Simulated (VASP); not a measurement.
SiO2 (Quartz):

```
CELL_PARAMETERS angstrom
4.95845 0.00000 0.00000
-2.47923 4.29414 0.00000
0.00000 0.00000 5.47087
ATOMIC_POSITIONS crystal
Si 0.53614 0.00000 0.33333
Si 0.00000 0.53614 0.66667
Si 0.46386 0.46386 0.00000
O 0.13369 0.41103 0.88860
O 0.58897 0.72266 0.22193
O 0.27734 0.86631 0.55526
O 0.41103 0.13369 0.11140
O 0.72266 0.58897 0.77807
O 0.86631 0.27734 0.44474
```

The cell isn't the ideal one: a relaxed cell with its volume scaled by 1.06.

```yaml
Program: VASP 6.6.1
Task: relaxation of shape and atoms at fixed volume
Functional: LDA
Potentials_or_basis: VASP PAW LDA potentials, release 64 (Si, O)
Cutoff: 600 eV
k_mesh: 6 × 6 × 5
Occupations: gaussian, width 0.03 eV
Spin: no spin polarisation
```

At the start: pressure -10.5 GPa; volume 12.94 Å³/atom.

Where does the relaxation end?

Over 18 steps the energy falls by 21.0 meV/atom; space group P3_121 (No. 152, to 0.05 Å).

The path:
| step | energy change (eV) | largest force (eV/Å) | pressure (GPa) |
| --- | --- | --- | --- |
| 1 | 0.0000 | 0.6438 | -10.50 |
| 2 | -0.0927 | 0.3575 | -7.85 |
| 3 | -0.1329 | 0.2453 | -4.64 |
| 4 | -0.1532 | 0.2453 | -4.09 |
| 5 | -0.1659 | 0.4220 | -3.22 |
| 6 | -0.1720 | 0.3484 | -3.10 |
| 7 | -0.1811 | 0.1223 | -2.71 |
| 8 | -0.1813 | 0.1205 | -2.64 |
| 9 | -0.1821 | 0.1144 | -2.60 |
| 10 | -0.1842 | 0.0963 | -2.47 |
| 11 | -0.1873 | 0.0601 | -2.22 |
| 12 | -0.1888 | 0.0218 | -1.74 |
| 13 | -0.1890 | 0.0111 | -1.85 |
| 14 | -0.1892 | 0.0066 | -1.81 |
| 15 | -0.1894 | 0.0136 | -1.70 |
| 16 | -0.1894 | 0.0172 | -1.67 |
| 17 | -0.1893 | 0.0552 | -1.67 |
| 18 | -0.1894 | 0.0081 | -1.67 |

Final structure:
```cif
data_structure
_symmetry_space_group_name_H-M 'P 1'
_symmetry_Int_Tables_number 1
_cell_length_a 4.9668
_cell_length_b 4.9668
_cell_length_c 5.4524
_cell_angle_alpha 90.000
_cell_angle_beta 90.000
_cell_angle_gamma 120.000
_cell_volume 116.49
loop_
_atom_site_label
_atom_site_type_symbol
_atom_site_fract_x
_atom_site_fract_y
_atom_site_fract_z
_atom_site_occupancy
Si1 Si 0.52588 0.00000 0.33333 1
Si2 Si 0.00000 0.52588 0.66667 1
Si3 Si 0.47412 0.47412 0.00000 1
O1 O 0.15585 0.41568 0.87438 1
O2 O 0.58432 0.74016 0.20772 1
O3 O 0.25984 0.84415 0.54105 1
O4 O 0.41568 0.15585 0.12562 1
O5 O 0.74016 0.58432 0.79228 1
O6 O 0.84415 0.25984 0.45895 1
```

Timing: the LDA relaxation behind this (9 atoms in its input) took 6.2 min on 4 MPI ranks of AMD EPYC 7R13 (Zen 3). Command: `mpirun -np 4 vasp_std > vasp.out`. The host was shared, so the time is rough.
